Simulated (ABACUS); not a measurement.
B2W:

```xyz
3
Lattice="3.0200 0.0000 0.0000 -1.5100 2.6154 0.0000 0.0000 0.0000 3.0500" Properties=species:S:1:pos:R:3 pbc="T T T"
W     0.0000    0.0000    0.0000
B     1.5100    0.8718    1.5250
B     0.0000    1.7436    1.5250
```

Base run:

| Quantity | Value |
| --- | --- |
| Program | ABACUS 3.10.1 |
| Functional | PBE |
| Potentials or basis | PseudoDojo NC SR 0.4.1 PBE standard |
| Cutoff | 1361 eV |
| Density cutoff | 5442 eV |
| Basis | DZP LCAO (the cutoffs set its grid) |
| k mesh | 10 × 10 × 9 |
| Occupations | fermi-dirac, width 0.05 eV |
| Spin | no spin polarisation |

Its results: band gap on the k mesh none (metal or under the smearing width); pressure 40.2 GPa.

Task: The run is repeated on the same cell with these changes: basis from DZP LCAO (the cutoffs set its grid) to TZDP LCAO (the cutoffs set its grid); orbital files from W W_confined-atom_7au_3s2p2d1f.orb, B B_confined-atom_7au_2s2p1d.orb to W W_confined-atom_7au_4s3p3d1f.orb, B B_confined-atom_7au_3s3p2d1f.orb. What comes out?

Result: Band gap on the k mesh none (metal or under the smearing width); pressure 38.9 GPa.

Caveats: the atomic orbitals were generated for these runs and aren't a published set; the pressure on the cell as given is tens of GPa; the basis of atomic orbitals isn't converged, which shifts pressures, moduli and gaps.

Of two timed runs behind this (PBE single point; inputs of 3 atoms), the shorter took 9.7 s of wall time and the longer 21 s, on 4 MPI ranks of AMD EPYC 7B13 (Zen 3). Launch command: `OMP_NUM_THREADS=1 mpirun -np 4 abacus > log`. The hosts were shared with other jobs, which can slow a run.
